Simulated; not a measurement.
**BaMoO3 (Pm-3m): equation of state**

The task here is to estimate one member of a computed series from the others.

Computed with an electronic-structure code (DFT PBE, scalar-relativistic, plane waves, PAW, unless a step's input says otherwise).

**The system as given**

Symmetry: Pm-3m, No. 221, cubic system. Conventional cell: a = 4.059 Å, b = 4.059 Å, c = 4.059 Å, α = 90.00°, β = 90.00°, γ = 90.00°. Ba (site symmetry m-3m) has 12 O at 2.87 Å as nearest neighbours. Mo (site symmetry m-3m) has 6 O at 2.03 Å as nearest neighbours. Around O (site symmetry 4/mmm) lie 2 Mo at 2.03 Å and 4 Ba at 2.87 Å.

Coordinates:

```xyz
5
Lattice="4.0587 0.0000 0.0000 0.0000 4.0587 0.0000 0.0000 0.0000 4.0587" Properties=species:S:1:pos:R:3 pbc="T T T"
Ba    2.0293    2.0293    2.0293
Mo    0.0000    0.0000    0.0000
O     0.0000    2.0293    0.0000
O     0.0000    0.0000    2.0293
O     2.0293    0.0000    0.0000
```

This cell comes from an earlier session at PBE: 13.371 Å³/atom at 0.00 GPa, on a 8×8×8 mesh.

Volume factors to run: 0.980, 1.020, 0.960, 1.040.

Set-up of the first run:

Input file input.yaml:

```yaml
crystal:
  lattice:
    - [4.031415864, 0.0, 0.0]
    - [0.0, 4.031415864, 0.0]
    - [0.0, 0.0, 4.031415864]
  atoms:
    - { symbol: Ba, position: [0.5, 0.5, 0.5] }
    - { symbol: Mo, position: [0.0, 0.0, 0.0] }
    - { symbol: O, position: [0.0, 0.5, 0.0] }
    - { symbol: O, position: [0.0, 0.0, 0.5] }
    - { symbol: O, position: [0.5, 0.0, 0.0] }
basis:
  ecutwfc: 420
  ecutrho_ratio: 4
kpoints:
  mp_grid: { grid: [8, 8, 8] }
hamiltonian:
  xc: pbe
scf:
  occupations: { method: gaussian, width: 0.05 }
output:
  forces: true
  stress: true
  eigenvalues: true
```

The run is started by

```sh
$ dft run input.yaml --threads 2 --pin off --max-ram 5120MiB --backend cpu --events-out ev --progress --plain --runs-dir out
```

Among the steps run: Volume × 0.980; At 1.020 of the relaxed volume; Scaling the volume by 0.960; At 1.040 of the relaxed volume.

One of the session's tables, all rows but one given; the rest of the session is left out.

It belongs to the step «Energy and pressure against volume». 

```
volume (Å³/atom)  energy (meV/atom)  pressure (GPa)
          12.837              12.77            7.95
          13.104               3.07            3.75
          13.371               0.00            0.00
          13.639                  ?               ?
          13.906              10.99           -6.35
```

Q: Estimate the row for volume (Å³/atom) = 13.639 from the others.

Worked estimate for «energy (meV/atom)». A straight line through the neighbours (13.371, 0.00) and (13.906, 10.99) gives 0.00 + (10.99 − 0.00) × (13.639 − 13.371) / (13.906 − 13.371) = 5.51; a parabola fitted to 3 rows on both sides gives 2.65.

The run gave: energy (meV/atom): 2.82; pressure (GPa): -3.35. In «energy (meV/atom)» the line misses by +2.69 and the parabola by -0.17.

Time and hardware: 5 of the runs behind this (PBE single point; inputs of 5 atoms) took 1.7 to 26 s of wall time each (median 2 s), on 2 threads of Intel Xeon Platinum 8488C (Sapphire Rapids). The hosts were shared, so the times are rough. The program was a development build.
